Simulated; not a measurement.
Runs of the program on GdNi. It takes space group Cmcm (No. 63, orthorhombic). The conventional cell has a = 3.778 Å, b = 10.365 Å, c = 4.221 Å, α = 90.00°, β = 90.00°, γ = 90.00°. Around Gd (site symmetry m2m) lie 7 Ni at 2.90 to 2.99 Å. Around Ni (site symmetry m2m) lie 2 Ni at 2.58 Å and 6 Gd at 2.90 to 2.92 Å.

| task | level | cell | k mesh | atoms under strain | gap on the mesh (eV) | pressure (GPa) | moment (μB) | relaxed volume (Å³/atom) |
| --- | --- | --- | --- | --- | --- | --- | --- | --- |
| elastic constants | LDA | as given | 6 × 6 × 5 | relaxed | none | (a) | 14.48 | - |
| relaxation of cell and atoms | revPBE+D3(BJ) | relaxed | 8 × 8 × 6 | - | - | 0.0 | 14.42 | 19.29 |
| relaxation of cell and atoms | RPBE+D4 | relaxed | 8 × 8 × 6 | - | - | 0.0 | 14.44 | (b) |
| phonons | LDA | as given | 6 × 6 × 5 | - | none | - | 14.46 | - |
| relaxation of cell and atoms | revPBE+D4 | relaxed | 8 × 8 × 6 | - | - | 0.0 | 14.43 | 20.09 |

Alike in all rows: potentials or basis built-in PAW; spin collinear, ferromagnetic start; cutoff (eV) 420; smearing fermi-dirac 0.05 eV.

Question: Fill in the values left out.

Answer: (a) -6.9; (b) 20.16.

Caveats: spin-orbit coupling is left out, which moves the levels of the heavy elements; without U or exact exchange the f levels are misplaced, which can close gaps and shift moments and volumes; the PAW data sets come from PBE, with cores solved anew for the run's functional, which leaves a small shift of forces and pressure; the plane-wave basis is chosen anew once the cell has moved, so the energies of steps on either side of that aren't comparable (some runs); the cell is more than 3 GPa from zero pressure, which shifts response properties (some runs); elastic constants of metals need much finer meshes, so these are rough (some runs).

A k mesh can miss the band edges, and the runs leave out spin-orbit coupling on Gd.

A gap of «none» marks a metal or a gap under the smearing width.

Wall time of the runs: LDA phonon run, 51 s; RPBE+D4 cell relaxation (4 atoms), 2.8 min; LDA elastic-constant run (4 atoms), 3.5 min; revPBE+D3(BJ) cell relaxation (4 atoms), 3.6 min; revPBE+D4 cell relaxation (4 atoms), 4.2 min. They ran on 2 threads of AMD EPYC 9R45 (Zen 5) or Intel Xeon Platinum 8259CL (Skylake/Cascade Lake). Launch command: `dft run input.yaml --threads 2 --pin off --max-ram 5632MiB --backend cpu --events-out ev --progress --plain --runs-dir out`. This isn't a like-for-like benchmark. The hosts were shared with other jobs. The program was a development build.
